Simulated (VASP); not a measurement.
# TiTe (P6_3/mmc) in VASP: settings compared, part 6 of 14

VASP 6.6.1. Earlier steps stand in the parts before.

## (75) Equation of state, PBEsol, 21.08 Å³/atom

The input, INCAR:

```
PREC = Accurate
ENCUT = 350
EDIFF = 1E-6
ISMEAR = 0
SIGMA = 0.05
LREAL = F
LASPH = T
NELM = 100
ALGO = Normal
ISIF = 2
LWAVE = F
LCHARG = F
GGA = PS
ADDGRID = F
```

The input, KPOINTS:

```
Automatic mesh
0
Gamma
  7 7 4
```

The input, POSCAR:

```
TiTe
1.0
    3.8800420780      0.0000000000      0.0000000000
   -1.9400210390      3.3602150073      0.0000000000
    0.0000000000      0.0000000000      6.4664001628
Te Ti
2 2
Direct
    0.6666666667      0.3333333333      0.7500000000
    0.3333333333      0.6666666667      0.2500000000
    0.0000000000      0.0000000000      0.5000000000
    0.0000000000      0.0000000000      0.0000000000
```

Potentials or basis: VASP PAW PBE potentials, release 64 (Te, Ti_sv).

Command:

```
> cat potpaw_PBE.64/Te/POTCAR potpaw_PBE.64/Ti_sv/POTCAR > POTCAR
> mpirun -np 1 vasp_std > vasp.out
```

Wall time 9.8 s (1 thread of Intel Xeon 6975P-C (Granite Rapids), shared host); peak memory 0.16 GiB.

The run converged, but some of its settings lie outside the range that counts as converged, so its numbers aren't taken as properties of the crystal.

Results:

```
Free energy            : -26.2287 eV
Pressure               : 0.2 GPa
Band gap on the k mesh : none (metal or under the smearing width)
```

Caveat: the PAW data sets were made with another functional, which shifts forces and pressure a little.

## (76) Equation of state, PBEsol, 19.85 Å³/atom

Edit INCAR of step 75 so:

```diff
@@ -1,3 +1,3 @@
 PREC = Accurate
-ENCUT = 350
+ENCUT = 700
 EDIFF = 1E-6
```

The input, KPOINTS:

```
Automatic mesh
0
Gamma
  5 5 3
```

The input, POSCAR:

```
TiTe
1.0
    3.8031892657      0.0000000000      0.0000000000
   -1.9015946329      3.2936585195      0.0000000000
    0.0000000000      0.0000000000      6.3383188101
Te Ti
2 2
Direct
    0.6666666667      0.3333333333      0.7500000000
    0.3333333333      0.6666666667      0.2500000000
    0.0000000000      0.0000000000      0.5000000000
    0.0000000000      0.0000000000      0.0000000000
```

Command:

```
> cat potpaw_PBE.64/Te/POTCAR potpaw_PBE.64/Ti_sv/POTCAR > POTCAR
> mpirun -np 1 vasp_std > vasp.out
```

It took 16 s on 1 thread of Intel Xeon 6975P-C (Granite Rapids), shared host; peak memory 0.24 GiB.

The run converged, but some of its settings lie outside the range that counts as converged, so its numbers aren't taken as properties of the crystal.

Results:

```
Free energy            : -26.1525 eV
Pressure               : 7.2 GPa
Band gap on the k mesh : none (metal or under the smearing width)
```

Caveat: the k mesh is coarse (spacing up to 0.38 Å⁻¹), so the values aren't converged; the PAW data sets were made with another functional, which shifts forces and pressure a little.

## (77) Equation of state, PBEsol, 21.08 Å³/atom

INCAR is that of step 76.

KPOINTS is that of step 76.

The input, POSCAR:

```
TiTe
1.0
    3.8800420780      0.0000000000      0.0000000000
   -1.9400210390      3.3602150073      0.0000000000
    0.0000000000      0.0000000000      6.4664001628
Te Ti
2 2
Direct
    0.6666666667      0.3333333333      0.7500000000
    0.3333333333      0.6666666667      0.2500000000
    0.0000000000      0.0000000000      0.5000000000
    0.0000000000      0.0000000000      0.0000000000
```

Command:

```
> cat potpaw_PBE.64/Te/POTCAR potpaw_PBE.64/Ti_sv/POTCAR > POTCAR
> mpirun -np 1 vasp_std > vasp.out
```

Wall time 16 s (1 thread of Intel Xeon 6975P-C (Granite Rapids), shared host); peak memory 0.24 GiB.

These settings aren't checked as converged: the numbers below hold their error.

What came out:

| Property | Result |
| --- | --- |
| Free energy | -26.2641 eV |
| Pressure | 0.4 GPa |
| Band gap on the k mesh | none (metal or under the smearing width) |

Caveat: the k mesh is coarse (spacing up to 0.37 Å⁻¹), so the values aren't converged; the PAW data sets were made with another functional, which shifts forces and pressure a little.

## (78) Equation of state, PBEsol, 19.85 Å³/atom

Edit INCAR of step 77 so:

```diff
@@ -1,3 +1,3 @@
 PREC = Accurate
-ENCUT = 700
+ENCUT = 550
 EDIFF = 1E-6
```

The input, KPOINTS:

```
Automatic mesh
0
Gamma
  6 6 3
```

The input, POSCAR:

```
TiTe
1.0
    3.8031892657      0.0000000000      0.0000000000
   -1.9015946329      3.2936585195      0.0000000000
    0.0000000000      0.0000000000      6.3383188101
Te Ti
2 2
Direct
    0.6666666667      0.3333333333      0.7500000000
    0.3333333333      0.6666666667      0.2500000000
    0.0000000000      0.0000000000      0.5000000000
    0.0000000000      0.0000000000      0.0000000000
```

Potentials or basis: VASP PAW PBE potentials, release 64 (Te, Ti_sv).

Command:

```
> cat potpaw_PBE.64/Te/POTCAR potpaw_PBE.64/Ti_sv/POTCAR > POTCAR
> mpirun -np 1 vasp_std > vasp.out
```

Run time: 14 s. Hardware: 1 thread of Intel Xeon 6975P-C (Granite Rapids), shared host; peak memory 0.2 GiB.

The run converged, but some of its settings lie outside the range that counts as converged, so its numbers aren't taken as properties of the crystal.

What came out:

```yaml
Free_energy: -26.1617 eV
Pressure: 7.0 GPa
Band_gap_on_the_k_mesh: none (metal or under the smearing width)
```

Caveat: the PAW data sets were made with another functional, which shifts forces and pressure a little.

## (79) Equation of state, PBEsol, 21.08 Å³/atom

INCAR is that of step 78.

KPOINTS is that of step 78.

The input, POSCAR:

```
TiTe
1.0
    3.8800420780      0.0000000000      0.0000000000
   -1.9400210390      3.3602150073      0.0000000000
    0.0000000000      0.0000000000      6.4664001628
Te Ti
2 2
Direct
    0.6666666667      0.3333333333      0.7500000000
    0.3333333333      0.6666666667      0.2500000000
    0.0000000000      0.0000000000      0.5000000000
    0.0000000000      0.0000000000      0.0000000000
```

Command:

```
> cat potpaw_PBE.64/Te/POTCAR potpaw_PBE.64/Ti_sv/POTCAR > POTCAR
> mpirun -np 1 vasp_std > vasp.out
```

Wall time 15 s (1 thread of Intel Xeon 6975P-C (Granite Rapids), shared host); peak memory 0.2 GiB.

These settings aren't checked as converged: the numbers below hold their error.

Results:

- Free energy: -26.2689 eV
- Pressure: 0.3 GPa
- Band gap on the k mesh: none (metal or under the smearing width)

Caveat: the PAW data sets were made with another functional, which shifts forces and pressure a little.

## (80) Equation of state, PBEsol, 19.85 Å³/atom

Edit INCAR of step 79 so:

```diff
@@ -1,3 +1,3 @@
 PREC = Accurate
-ENCUT = 550
+ENCUT = 400
 EDIFF = 1E-6
```

The input, KPOINTS:

```
Automatic mesh
0
Gamma
  7 7 4
```

The input, POSCAR:

```
TiTe
1.0
    3.8031892657      0.0000000000      0.0000000000
   -1.9015946329      3.2936585195      0.0000000000
    0.0000000000      0.0000000000      6.3383188101
Te Ti
2 2
Direct
    0.6666666667      0.3333333333      0.7500000000
    0.3333333333      0.6666666667      0.2500000000
    0.0000000000      0.0000000000      0.5000000000
    0.0000000000      0.0000000000      0.0000000000
```

Command:

```
> cat potpaw_PBE.64/Te/POTCAR potpaw_PBE.64/Ti_sv/POTCAR > POTCAR
> mpirun -np 1 vasp_std > vasp.out
```

It took 14 s on 1 thread of Intel Xeon 6975P-C (Granite Rapids), shared host; peak memory 0.18 GiB.

These settings aren't checked as converged: the numbers below hold their error.

What came out:

```
Free energy            : -26.1189 eV
Pressure               : 6.8 GPa
Band gap on the k mesh : none (metal or under the smearing width)
```

Caveat: the PAW data sets were made with another functional, which shifts forces and pressure a little.

## (81) Equation of state, PBEsol, 21.08 Å³/atom

INCAR is that of step 80.

KPOINTS is that of step 80.

The input, POSCAR:

```
TiTe
1.0
    3.8800420780      0.0000000000      0.0000000000
   -1.9400210390      3.3602150073      0.0000000000
    0.0000000000      0.0000000000      6.4664001628
Te Ti
2 2
Direct
    0.6666666667      0.3333333333      0.7500000000
    0.3333333333      0.6666666667      0.2500000000
    0.0000000000      0.0000000000      0.5000000000
    0.0000000000      0.0000000000      0.0000000000
```

Potentials or basis: VASP PAW PBE potentials, release 64 (Te, Ti_sv).

Command:

```
> cat potpaw_PBE.64/Te/POTCAR potpaw_PBE.64/Ti_sv/POTCAR > POTCAR
> mpirun -np 1 vasp_std > vasp.out
```

Wall time 15 s (1 thread of Intel Xeon 6975P-C (Granite Rapids), shared host); peak memory 0.18 GiB.

The run converged, but some of its settings lie outside the range that counts as converged, so its numbers aren't taken as properties of the crystal.

Results:

```
Free energy            : -26.2290 eV
Pressure               : 0.2 GPa
Band gap on the k mesh : none (metal or under the smearing width)
```

Caveat: the PAW data sets were made with another functional, which shifts forces and pressure a little.

## (82) Equation of state, PBEsol, 19.85 Å³/atom

Edit INCAR of step 81 so:

```diff
@@ -1,3 +1,3 @@
 PREC = Accurate
-ENCUT = 400
+ENCUT = 450
 EDIFF = 1E-6
```

KPOINTS is that of step 81.

The input, POSCAR:

```
TiTe
1.0
    3.8031892657      0.0000000000      0.0000000000
   -1.9015946329      3.2936585195      0.0000000000
    0.0000000000      0.0000000000      6.3383188101
Te Ti
2 2
Direct
    0.6666666667      0.3333333333      0.7500000000
    0.3333333333      0.6666666667      0.2500000000
    0.0000000000      0.0000000000      0.5000000000
    0.0000000000      0.0000000000      0.0000000000
```

Command:

```
> cat potpaw_PBE.64/Te/POTCAR potpaw_PBE.64/Ti_sv/POTCAR > POTCAR
> mpirun -np 1 vasp_std > vasp.out
```

Wall time 16 s (1 thread of Intel Xeon 6975P-C (Granite Rapids), shared host); peak memory 0.19 GiB.

The run converged, but some of its settings lie outside the range that counts as converged, so its numbers aren't taken as properties of the crystal.

What came out:

```yaml
Free_energy: -26.1212 eV
Pressure: 6.9 GPa
Band_gap_on_the_k_mesh: none (metal or under the smearing width)
```

Caveat: the PAW data sets were made with another functional, which shifts forces and pressure a little.

## (83) Equation of state, PBEsol, 21.08 Å³/atom

INCAR is that of step 82.

KPOINTS is that of step 82.

The input, POSCAR:

```
TiTe
1.0
    3.8800420780      0.0000000000      0.0000000000
   -1.9400210390      3.3602150073      0.0000000000
    0.0000000000      0.0000000000      6.4664001628
Te Ti
2 2
Direct
    0.6666666667      0.3333333333      0.7500000000
    0.3333333333      0.6666666667      0.2500000000
    0.0000000000      0.0000000000      0.5000000000
    0.0000000000      0.0000000000      0.0000000000
```

Command:

```
> cat potpaw_PBE.64/Te/POTCAR potpaw_PBE.64/Ti_sv/POTCAR > POTCAR
> mpirun -np 1 vasp_std > vasp.out
```

Run time: 16 s. Hardware: 1 thread of Intel Xeon 6975P-C (Granite Rapids), shared host; peak memory 0.2 GiB.

These settings aren't checked as converged: the numbers below hold their error.

What came out:

| Item | Value |
| --- | --- |
| Free energy | -26.2301 eV |
| Pressure | 0.3 GPa |
| Band gap on the k mesh | none (metal or under the smearing width) |

Caveat: the PAW data sets were made with another functional, which shifts forces and pressure a little.

## (84) Equation of state, PBEsol, 19.85 Å³/atom

Edit INCAR of step 83 so:

```diff
@@ -3,3 +3,3 @@
 EDIFF = 1E-6
-ISMEAR = 0
+ISMEAR = -5
 SIGMA = 0.05
```

KPOINTS is that of step 83.

The input, POSCAR:

```
TiTe
1.0
    3.8031892657      0.0000000000      0.0000000000
   -1.9015946329      3.2936585195      0.0000000000
    0.0000000000      0.0000000000      6.3383188101
Te Ti
2 2
Direct
    0.6666666667      0.3333333333      0.7500000000
    0.3333333333      0.6666666667      0.2500000000
    0.0000000000      0.0000000000      0.5000000000
    0.0000000000      0.0000000000      0.0000000000
```

Potentials or basis: VASP PAW PBE potentials, release 64 (Te, Ti_sv).

Command:

```
> cat potpaw_PBE.64/Te/POTCAR potpaw_PBE.64/Ti_sv/POTCAR > POTCAR
> mpirun -np 1 vasp_std > vasp.out
```

It took 16 s on 1 thread of Intel Xeon 6975P-C (Granite Rapids), shared host; peak memory 0.19 GiB.

The run converged, but some of its settings lie outside the range that counts as converged, so its numbers aren't taken as properties of the crystal.

What came out:

```
Free energy            : -26.1159 eV
Pressure               : 7.0 GPa
Band gap on the k mesh : none (metal or under the smearing width)
```

Caveat: the PAW data sets were made with another functional, which shifts forces and pressure a little; tetrahedron occupations give inexact forces and stress in metals.

## (85) Equation of state, PBEsol, 21.08 Å³/atom

INCAR is that of step 84.

KPOINTS is that of step 84.

The input, POSCAR:

```
TiTe
1.0
    3.8800420780      0.0000000000      0.0000000000
   -1.9400210390      3.3602150073      0.0000000000
    0.0000000000      0.0000000000      6.4664001628
Te Ti
2 2
Direct
    0.6666666667      0.3333333333      0.7500000000
    0.3333333333      0.6666666667      0.2500000000
    0.0000000000      0.0000000000      0.5000000000
    0.0000000000      0.0000000000      0.0000000000
```

Command:

```
> cat potpaw_PBE.64/Te/POTCAR potpaw_PBE.64/Ti_sv/POTCAR > POTCAR
> mpirun -np 1 vasp_std > vasp.out
```

Run time: 17 s. Hardware: 1 thread of Intel Xeon 6975P-C (Granite Rapids), shared host; peak memory 0.19 GiB.

These settings aren't checked as converged: the numbers below hold their error.

What came out:

| Quantity | Value |
| --- | --- |
| Free energy | -26.2262 eV |
| Pressure | 0.3 GPa |
| Band gap on the k mesh | none (metal or under the smearing width) |

Caveat: the PAW data sets were made with another functional, which shifts forces and pressure a little; tetrahedron occupations give inexact forces and stress in metals.

## (86) Equation of state, PBEsol, 19.85 Å³/atom

Edit INCAR of step 85 so:

```diff
@@ -1,5 +1,5 @@
 PREC = Accurate
-ENCUT = 450
+ENCUT = 900
 EDIFF = 1E-6
-ISMEAR = -5
+ISMEAR = 0
 SIGMA = 0.05
```

The input, KPOINTS:

```
Automatic mesh
0
Gamma
  5 5 3
```

The input, POSCAR:

```
TiTe
1.0
    3.8031892657      0.0000000000      0.0000000000
   -1.9015946329      3.2936585195      0.0000000000
    0.0000000000      0.0000000000      6.3383188101
Te Ti
2 2
Direct
    0.6666666667      0.3333333333      0.7500000000
    0.3333333333      0.6666666667      0.2500000000
    0.0000000000      0.0000000000      0.5000000000
    0.0000000000      0.0000000000      0.0000000000
```

Command:

```
> cat potpaw_PBE.64/Te/POTCAR potpaw_PBE.64/Ti_sv/POTCAR > POTCAR
> mpirun -np 1 vasp_std > vasp.out
```

Wall time 24 s (1 thread of Intel Xeon 6975P-C (Granite Rapids), shared host); peak memory 0.32 GiB.

These settings aren't checked as converged: the numbers below hold their error.

What came out:

| Item | Value |
| --- | --- |
| Free energy | -26.1529 eV |
| Pressure | 7.2 GPa |
| Band gap on the k mesh | none (metal or under the smearing width) |

Caveat: the k mesh is coarse (spacing up to 0.38 Å⁻¹), so the values aren't converged; the PAW data sets were made with another functional, which shifts forces and pressure a little.

## (87) Equation of state, PBEsol, 21.08 Å³/atom

INCAR is that of step 86.

KPOINTS is that of step 86.

The input, POSCAR:

```
TiTe
1.0
    3.8800420780      0.0000000000      0.0000000000
   -1.9400210390      3.3602150073      0.0000000000
    0.0000000000      0.0000000000      6.4664001628
Te Ti
2 2
Direct
    0.6666666667      0.3333333333      0.7500000000
    0.3333333333      0.6666666667      0.2500000000
    0.0000000000      0.0000000000      0.5000000000
    0.0000000000      0.0000000000      0.0000000000
```

Potentials or basis: VASP PAW PBE potentials, release 64 (Te, Ti_sv).

Command:

```
> cat potpaw_PBE.64/Te/POTCAR potpaw_PBE.64/Ti_sv/POTCAR > POTCAR
> mpirun -np 1 vasp_std > vasp.out
```

Run time: 24 s. Hardware: 1 thread of Intel Xeon 6975P-C (Granite Rapids), shared host; peak memory 0.31 GiB.

The run converged, but some of its settings lie outside the range that counts as converged, so its numbers aren't taken as properties of the crystal.

What came out:

| Property | Result |
| --- | --- |
| Free energy | -26.2645 eV |
| Pressure | 0.4 GPa |
| Band gap on the k mesh | none (metal or under the smearing width) |

Caveat: the k mesh is coarse (spacing up to 0.37 Å⁻¹), so the values aren't converged; the PAW data sets were made with another functional, which shifts forces and pressure a little.

## (88) Equation of state, PBEsol, 19.85 Å³/atom

Edit INCAR of step 87 so:

```diff
@@ -1,3 +1,3 @@
 PREC = Accurate
-ENCUT = 900
+ENCUT = 550
 EDIFF = 1E-6
```

The input, KPOINTS:

```
Automatic mesh
0
Gamma
  7 7 4
```

The input, POSCAR:

```
TiTe
1.0
    3.8031892657      0.0000000000      0.0000000000
   -1.9015946329      3.2936585195      0.0000000000
    0.0000000000      0.0000000000      6.3383188101
Te Ti
2 2
Direct
    0.6666666667      0.3333333333      0.7500000000
    0.3333333333      0.6666666667      0.2500000000
    0.0000000000      0.0000000000      0.5000000000
    0.0000000000      0.0000000000      0.0000000000
```

Command:

```
> cat potpaw_PBE.64/Te/POTCAR potpaw_PBE.64/Ti_sv/POTCAR > POTCAR
> mpirun -np 1 vasp_std > vasp.out
```

Run time: 20 s. Hardware: 1 thread of Intel Xeon 6975P-C (Granite Rapids), shared host; peak memory 0.21 GiB.

The run converged, but some of its settings lie outside the range that counts as converged, so its numbers aren't taken as properties of the crystal.

Results:

| Quantity | Value |
| --- | --- |
| Free energy | -26.1227 eV |
| Pressure | 7.0 GPa |
| Band gap on the k mesh | none (metal or under the smearing width) |

Caveat: the PAW data sets were made with another functional, which shifts forces and pressure a little.

## (89) Equation of state, PBEsol, 21.08 Å³/atom

INCAR is that of step 88.

KPOINTS is that of step 88.

The input, POSCAR:

```
TiTe
1.0
    3.8800420780      0.0000000000      0.0000000000
   -1.9400210390      3.3602150073      0.0000000000
    0.0000000000      0.0000000000      6.4664001628
Te Ti
2 2
Direct
    0.6666666667      0.3333333333      0.7500000000
    0.3333333333      0.6666666667      0.2500000000
    0.0000000000      0.0000000000      0.5000000000
    0.0000000000      0.0000000000      0.0000000000
```

Command:

```
> cat potpaw_PBE.64/Te/POTCAR potpaw_PBE.64/Ti_sv/POTCAR > POTCAR
> mpirun -np 1 vasp_std > vasp.out
```

Run time: 22 s. Hardware: 1 thread of Intel Xeon 6975P-C (Granite Rapids), shared host; peak memory 0.22 GiB.

These settings aren't checked as converged: the numbers below hold their error.

Results:

```
Free energy            : -26.2315 eV
Pressure               : 0.4 GPa
Band gap on the k mesh : none (metal or under the smearing width)
```

Caveat: the PAW data sets were made with another functional, which shifts forces and pressure a little.

## (90) Equation of state, PBEsol, 19.85 Å³/atom

Edit INCAR of step 89 so:

```diff
@@ -1,2 +1,2 @@
-PREC = Accurate
+PREC = Low
 ENCUT = 550
```

KPOINTS is that of step 89.

The input, POSCAR:

```
TiTe
1.0
    3.8031892657      0.0000000000      0.0000000000
   -1.9015946329      3.2936585195      0.0000000000
    0.0000000000      0.0000000000      6.3383188101
Te Ti
2 2
Direct
    0.6666666667      0.3333333333      0.7500000000
    0.3333333333      0.6666666667      0.2500000000
    0.0000000000      0.0000000000      0.5000000000
    0.0000000000      0.0000000000      0.0000000000
```

Potentials or basis: VASP PAW PBE potentials, release 64 (Te, Ti_sv).

Command:

```
> cat potpaw_PBE.64/Te/POTCAR potpaw_PBE.64/Ti_sv/POTCAR > POTCAR
> mpirun -np 1 vasp_std > vasp.out
```

Run time: 11 s. Hardware: 1 thread of Intel Xeon 6975P-C (Granite Rapids), shared host; peak memory 0.14 GiB.

These settings aren't checked as converged: the numbers below hold their error.

Results:

```
Free energy            : -26.1231 eV
Pressure               : 7.0 GPa
Band gap on the k mesh : none (metal or under the smearing width)
```

Caveat: the PAW data sets were made with another functional, which shifts forces and pressure a little.

## (91) Equation of state, PBEsol, 21.08 Å³/atom

INCAR is that of step 90.

KPOINTS is that of step 90.

The input, POSCAR:

```
TiTe
1.0
    3.8800420780      0.0000000000      0.0000000000
   -1.9400210390      3.3602150073      0.0000000000
    0.0000000000      0.0000000000      6.4664001628
Te Ti
2 2
Direct
    0.6666666667      0.3333333333      0.7500000000
    0.3333333333      0.6666666667      0.2500000000
    0.0000000000      0.0000000000      0.5000000000
    0.0000000000      0.0000000000      0.0000000000
```

Command:

```
> cat potpaw_PBE.64/Te/POTCAR potpaw_PBE.64/Ti_sv/POTCAR > POTCAR
> mpirun -np 1 vasp_std > vasp.out
```

It took 12 s on 1 thread of Intel Xeon 6975P-C (Granite Rapids), shared host; peak memory 0.15 GiB.

These settings aren't checked as converged: the numbers below hold their error.

Results:

```yaml
Free_energy: -26.2325 eV
Pressure: 0.4 GPa
Band_gap_on_the_k_mesh: none (metal or under the smearing width)
```

Caveat: the PAW data sets were made with another functional, which shifts forces and pressure a little.

## (92) Equation of state, PBEsol, 19.85 Å³/atom

Edit INCAR of step 91 so:

```diff
@@ -1,2 +1,2 @@
-PREC = Low
+PREC = Normal
 ENCUT = 550
```

KPOINTS is that of step 91.

The input, POSCAR:

```
TiTe
1.0
    3.8031892657      0.0000000000      0.0000000000
   -1.9015946329      3.2936585195      0.0000000000
    0.0000000000      0.0000000000      6.3383188101
Te Ti
2 2
Direct
    0.6666666667      0.3333333333      0.7500000000
    0.3333333333      0.6666666667      0.2500000000
    0.0000000000      0.0000000000      0.5000000000
    0.0000000000      0.0000000000      0.0000000000
```

Command:

```
> cat potpaw_PBE.64/Te/POTCAR potpaw_PBE.64/Ti_sv/POTCAR > POTCAR
> mpirun -np 1 vasp_std > vasp.out
```

Wall time 11 s (1 thread of Intel Xeon 6975P-C (Granite Rapids), shared host); peak memory 0.18 GiB.

The run converged, but some of its settings lie outside the range that counts as converged, so its numbers aren't taken as properties of the crystal.

What came out:

```yaml
Free_energy: -26.1227 eV
Pressure: 7.0 GPa
Band_gap_on_the_k_mesh: none (metal or under the smearing width)
```

Caveat: the PAW data sets were made with another functional, which shifts forces and pressure a little.

(Continued in part 7 of 14.)
